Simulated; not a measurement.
Runs of the program on Zr2Au. The structure is tetragonal, space group I4/mmm (No. 139). The conventional cell has a = 3.272 Å, b = 3.272 Å, c = 11.500 Å, α = 90.00°, β = 90.00°, γ = 90.00°. Around Au (site symmetry 4/mmm) lie 8 Zr at 2.96 Å and 4 Au at 3.27 Å. Around Zr (site symmetry 4mm) lie 4 Au at 2.96 Å and 8 Zr at 3.10 to 3.27 Å.

```csv
level,gap on the mesh (eV),pressure (GPa),relaxed volume (Å³/atom)
PBEsol+D3(BJ)-ATM,none,0.0,19.91
PBEsol+D4,none,0.0,20.27
PBEsol,none,0.0,20.49
PBEsol+D3(BJ),none,0.0,(a)
```

Alike in all rows: task relaxation of cell and atoms; potentials or basis built-in PAW; no spin polarisation; cell relaxed; k mesh 11 × 11 × 11; cutoff (eV) 420; smearing fermi-dirac 0.05 eV.

**Question.** Estimate the missing entries.

**Answer.** (a) 19.76.

Caveats: the plane-wave basis is chosen anew once the cell has moved, so the energies of steps on either side of that aren't comparable; the PAW data sets come from PBE, with cores solved anew for the run's functional, which leaves a small shift of forces and pressure; pairwise dispersion overbinds metals, which lowers pressure and volume (some runs).

A k mesh can miss the band edges, and the runs leave out spin-orbit coupling on Au, Zr.

A gap of «none» marks a metal or a gap under the smearing width.

Cost: 4 timed runs behind this (inputs of 3 atoms) needed 15 to 30 s of wall time each, on 2 threads of Intel Xeon 6975P-C (Granite Rapids). For example: PBEsol cell relaxation, 19 s; PBEsol+D3(BJ) cell relaxation, 25 s; PBEsol+D4 cell relaxation, 30 s. Each time covers all that its run computed. The hosts were shared with other jobs. The program was a development build.
